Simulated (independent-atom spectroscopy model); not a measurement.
# Neutron scattering length density of HfGe₂

Material: HfGe₂, density 9.936 g/cm³ (from a cell in the Crystallography Open Database). Calculated from tabulated bound coherent scattering lengths (real part) and cross sections, with absorption scaled as 1/v; nuclear scattering only. The compound holds a resonant absorber, so the scattering length and the 1/v rule are uncertain.

Wavelength 1.54 Å.

```
Scattering length density                                : 4.46 × 10⁻⁶ Å⁻²
Critical q                                               : 0.0150 Å⁻¹
Absorption coefficient                                   : 1.72 cm⁻¹
Incoherent coefficient                                   : 0.0547 cm⁻¹
N × coherent cross section (no crystal structure)        : 0.452 cm⁻¹
1/e length, absorption and incoherent                    : 5.64 mm
X-ray scattering length density at Cu Kα (rₑNΣf₁, Henke) : 66.5 × 10⁻⁶ Å⁻²
```
